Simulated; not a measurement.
## Si₉F₃₂: course of a relaxation

All numbers below come from DFT PBE, scalar-relativistic, plane waves, PAW. Run with 420 eV cutoff, 2×2×2 k-mesh, shifted by half a step, Gaussian smearing of 0.01 eV, no spin polarisation.

What was changed: Si interstitial, charge +0, atoms relaxed at the host's cell.

In a supercell of 41 atoms the defect feels its periodic images.

Spin polarisation was left out.

Command:

```bash
dft run input.yaml --threads 4 --pin off --max-ram 6144MiB --backend cpu --events-out ev --progress --plain --runs-dir out
```

Input:

```yaml
crystal:
  lattice:
    - [-5.7884259794, -5.7884259794, 5.7884259794]
    - [5.7884259794, 5.7884259794, 5.7884259794]
    - [-5.7884259794, 5.7884259794, -5.7884259794]
  atoms:
    - { symbol: Si, position: [0.5, 0.0, 0.5] }
    - { symbol: Si, position: [0.0, 0.0, 0.5] }
    - { symbol: Si, position: [0.5, 0.0, 0.0] }
    - { symbol: Si, position: [0.0, 0.0, 0.0] }
    - { symbol: Si, position: [0.5, 0.5, 0.5] }
    - { symbol: Si, position: [0.0, 0.5, 0.5] }
    - { symbol: Si, position: [0.5, 0.5, 0.0] }
    - { symbol: Si, position: [0.0, 0.5, 0.0] }
    - { symbol: F, position: [0.5, 0.0, 0.1573014534] }
    - { symbol: F, position: [0.0, 0.0, 0.1573014534] }
    - { symbol: F, position: [0.5, 0.0, 0.6573014534] }
    - { symbol: F, position: [0.0, 0.0, 0.6573014534] }
    - { symbol: F, position: [0.5, 0.5, 0.1573014534] }
    - { symbol: F, position: [0.0, 0.5, 0.1573014534] }
    - { symbol: F, position: [0.5, 0.5, 0.6573014534] }
    - { symbol: F, position: [0.0, 0.5, 0.6573014534] }
    - { symbol: F, position: [0.5, 0.1573014534, 0.5] }
    - { symbol: F, position: [0.0, 0.1573014534, 0.5] }
    - { symbol: F, position: [0.5, 0.1573014534, 0.0] }
    - { symbol: F, position: [0.0, 0.1573014534, 0.0] }
    - { symbol: F, position: [0.5, 0.6573014534, 0.5] }
    - { symbol: F, position: [0.0, 0.6573014534, 0.5] }
    - { symbol: F, position: [0.5, 0.6573014534, 0.0] }
    - { symbol: F, position: [0.0, 0.6573014534, 0.0] }
    - { symbol: F, position: [0.1573014534, 0.0, 0.5] }
    - { symbol: F, position: [0.6573014534, 0.0, 0.5] }
    - { symbol: F, position: [0.1573014534, 0.0, 0.0] }
    - { symbol: F, position: [0.6573014534, 0.0, 0.0] }
    - { symbol: F, position: [0.1573014534, 0.5, 0.5] }
    - { symbol: F, position: [0.6573014534, 0.5, 0.5] }
    - { symbol: F, position: [0.1573014534, 0.5, 0.0] }
    - { symbol: F, position: [0.6573014534, 0.5, 0.0] }
    - { symbol: F, position: [0.8426985466, 0.3426985466, 0.8426985466] }
    - { symbol: F, position: [0.3426985466, 0.3426985466, 0.8426985466] }
    - { symbol: F, position: [0.8426985466, 0.3426985466, 0.3426985466] }
    - { symbol: F, position: [0.3426985466, 0.3426985466, 0.3426985466] }
    - { symbol: F, position: [0.8426985466, 0.8426985466, 0.8426985466] }
    - { symbol: F, position: [0.3426985466, 0.8426985466, 0.8426985466] }
    - { symbol: F, position: [0.8426985466, 0.8426985466, 0.3426985466] }
    - { symbol: F, position: [0.3426985466, 0.8426985466, 0.3426985466] }
    - { symbol: Si, position: [0.75, 0.125, 0.875] }
  host:
    lattice:
      - [-2.8942129897, 2.8942129897, 2.8942129897]
      - [2.8942129897, -2.8942129897, 2.8942129897]
      - [2.8942129897, 2.8942129897, -2.8942129897]
    atoms:
      - { symbol: Si, position: [0.0, 0.0, 0.0] }
      - { symbol: F, position: [0.0, 0.6853970932, 0.0] }
      - { symbol: F, position: [0.3146029068, 0.3146029068, 0.3146029068] }
      - { symbol: F, position: [0.0, 0.0, 0.6853970932] }
      - { symbol: F, position: [0.6853970932, 0.0, 0.0] }
basis:
  ecutwfc: 420
  xc_grid: 2
kpoints:
  mp_grid: { grid: [2, 2, 2], shift: [0.5, 0.5, 0.5] }
hamiltonian:
  xc: pbe
scf:
  occupations: { method: gaussian, width: 0.01 }
output:
  forces: true
  stress: false
  eigenvalues: true
  charged_corrections:
    defect_position: [0.75, 0.125, 0.875]
    epsilon: [[2.0026, 0.0, 0.0], [0.0, 2.0026, 0.0], [0.0, 0.0, 2.0026]]
  write_density: true
  write_potential: true
  elf: true
  volumetric_format: npy
relax:
  adjacent_minimum: "off"
  f_tol: 0.025
  max_steps: 45
```

F is the free energy.

Steps:

```csv
step,F − F(1) (eV),largest force component (eV/Å)
1,0.0000,1.070
2,-0.7065,0.580
3,-0.9686,0.237
4,-1.0200,0.148
5,-1.0638,0.125
6,-1.1120,0.114
7,-1.1684,0.167
8,-1.2246,0.223
9,-1.2594,0.266
10,-1.2742,0.233
11,-1.2867,0.146
12,-1.2935,0.020
13,-1.2935,0.020
14,-1.2952,0.014
```

Relaxed structure:

```xyz
41
Lattice="-5.7884 -5.7884 5.7884 5.7884 5.7884 5.7884 -5.7884 5.7884 -5.7884" Properties=species:S:1:pos:R:3 pbc="T T T"
Si   -5.2140    0.1662    0.7158
Si   -3.4228    3.1806   -3.2617
Si   -2.1785   -3.0604    2.3197
Si   -0.5745    0.1662   -0.7158
Si   -2.3656    3.1806    3.2617
Si    0.3675    5.5021   -0.5286
Si   -0.3675   -0.2863    6.3170
Si    2.1785    2.7281    3.4687
F    -3.4514   -2.3466    1.7316
F    -1.7538    0.7394   -1.5897
F    -6.0901    1.4080    0.2472
F    -4.4086    4.0384   -4.1429
F    -1.2782    0.4494    5.2623
F     1.3254    3.7139    2.5942
F    -3.1214    4.1110    2.2358
F    -0.4310    6.5700   -1.3768
F    -4.0346    0.7394    1.5897
F    -2.6670    4.1110   -2.2358
F    -1.3254   -2.0746    3.1943
F     0.3016    1.4080   -0.2472
F    -1.3798    4.0384    4.1429
F     1.2782    6.2379    0.5261
F     0.4310    0.7815    7.1653
F     3.4514    3.4418    4.0568
F    -4.2710    2.1127   -2.4632
F    -6.0885   -0.8197    1.5688
F    -1.1626   -0.5476    0.5571
F    -2.6470   -4.3022    3.1959
F    -0.6584    4.5716    0.2272
F    -3.4203    2.4448    4.1725
F     1.3045    2.1549    4.6480
F    -1.2487   -1.1442    7.3029
F    -8.9298    1.4862    2.5926
F    -5.1301    4.5716   -0.2272
F    -4.5397   -1.1442    4.2740
F    -1.5174    2.1127    2.4632
F    -5.4884    4.9688    4.2196
F    -1.3045    7.9433    1.1404
F    -2.3681    2.4448    7.4044
F     1.1626    5.2408    5.2313
Si   -8.6826    1.4471    0.0000
```

The run converged. The run took 2.7 min on 4 threads of Intel(R) Xeon(R) Platinum 8488C (Sapphire Rapids), with other jobs on the host, peak memory 2.2 GiB.